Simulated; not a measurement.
Crystal: HgS.

```xyz
2
Lattice="0.0000 2.7908 2.7908 2.7908 0.0000 2.7908 2.7908 2.7908 0.0000" Properties=species:S:1:pos:R:3 pbc="T T T"
Hg    0.0000    0.0000    0.0000
S     2.7908    2.7908    2.7908
```

Measurements of this composition are mostly on another form, of space group No. 152.

* Program: an electronic-structure code
* Task: relaxation of cell and atoms
* Functional: HSEsol
* Potentials or basis: built-in PAW
* Cutoff: 420 eV (not typed: the program's choice for these potentials)
* k mesh: 4 × 4 × 4
* Occupations: fermi-dirac, width 0.05 eV
* Spin: no spin polarisation

At the start: volume 21.74 Å³/atom.

Q: How do energy, volume and symmetry change on relaxing?

A: It ends after 5 steps and the volume is 20.29 Å³/atom (-6.7 %); space group Fm-3m (No. 225, to 0.05 Å).

The path:
```tsv
step	energy change (eV)	largest force (eV/Å)	volume (Å³)
1	0.0000	0.0000	43.47
2	-0.0107	0.0000	38.19
3	-0.0511	0.0000	40.83
4	-0.0517	0.0000	40.57
5	-0.0504	0.0000	40.57
```

Final structure:
```
Hg S
1.0
     0.00000    2.72730    2.72730
     2.72730    0.00000    2.72730
     2.72730    2.72730    0.00000
Hg S
1 1
Direct
  0.00000 0.00000 0.00000
  0.50000 0.50000 0.50000
```

Caveat: the k mesh is coarse (spacing up to 0.49 Å⁻¹), so the values aren't converged, least of all with exact exchange; the plane-wave basis is chosen anew once the cell has moved, so the energies of steps on either side of that aren't comparable; the PAW data sets come from PBE, with cores solved anew for the run's functional, which leaves a small shift of forces and pressure.

The HSEsol cell relaxation behind this (2 atoms in its input) took 27 s on 2 threads of Arm Neoverse V1, with a peak memory of 0.64 GiB. The command was `dft run input.yaml --threads 2 --pin off --max-ram 5632MiB --backend cpu --events-out ev --progress --plain --runs-dir out`. The host was shared, so the time is rough. The program was a development build.
